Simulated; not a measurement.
# What spin–orbit coupling does to the bands of HfRu

```
Hf Ru
1.0
     3.22500    0.00000    0.00000
     0.00000    3.22500    0.00000
     0.00000    0.00000    3.22500
Hf Ru
1 1
Direct
  0.00000 0.00000 0.00000
  0.50000 0.50000 0.50000
```

Atoms are numbered in the order listed.

The cell is COD entry 1523508, as deposited and not checked against the literature; nothing was relaxed.

All numbers are computed: DFT, PBE, all-electron LAPW, scalar-relativistic; DFT, PBE, all-electron LAPW, Dirac equation with spin-orbit coupling.

Sampling and basis: a Γ-centred 11×11×11 k mesh, Fermi–Dirac smearing of 0.08 eV, basis error target 0.5 meV/atom, no spin polarisation.

Levels between -8 and 5 eV, each run counted from its own valence-band top where it has a gap, else its Fermi level. Scalar levels are listed once for both spins; with the coupling every spinor state is counted. Levels near the edges of the range can cross them.

Question: At Γ (0.000, 0.000, 0.000) the scalar-relativistic levels are -7.84, -4.92 (×2), -1.60 (×3), 2.17 (×2). What are they with spin–orbit coupling?

Answer: -7.82 (×2), -4.91 (×4), -1.67 (×4), -1.45 (×2), 2.19 (×4).

Question: At M (0.500, 0.500, 0.000) the scalar-relativistic levels are -5.19, -4.99, -3.13 (×2), 0.09, 0.81, 1.30 (×2), 2.91. What are they with spin–orbit coupling?

Answer: -5.18 (×2), -4.98 (×2), -3.15 (×2), -3.10 (×2), 0.09 (×2), 0.82 (×2), 0.95 (×2), 1.58 (×2), 2.93 (×2).

Question: At X (0.000, 0.500, 0.000) the scalar-relativistic levels are -4.19, -3.88, -3.19, -1.72 (×2), -0.88, -0.85, 1.25, 1.54 (×2), 4.23. What are they with spin–orbit coupling?

Answer: -4.17 (×2), -3.89 (×2), -3.19 (×2), -1.85 (×2), -1.61 (×2), -0.87 (×2), -0.83 (×2), 1.27 (×2), 1.41 (×2), 1.69 (×2), 4.28 (×2).

Timing: of two timed runs behind this (inputs of 2 atoms), the shorter took 44 s of wall time and the longer 1.7 min, on one thread of AMD EPYC 9R45 (Zen 5), where recorded. Launch command of the longer: `dft run input.yaml --threads 1 --pin off --max-ram 2048MiB --backend cpu --events-out ev --progress --plain --runs-dir out`. Some hosts were shared, so the times are rough. The program was a development build.
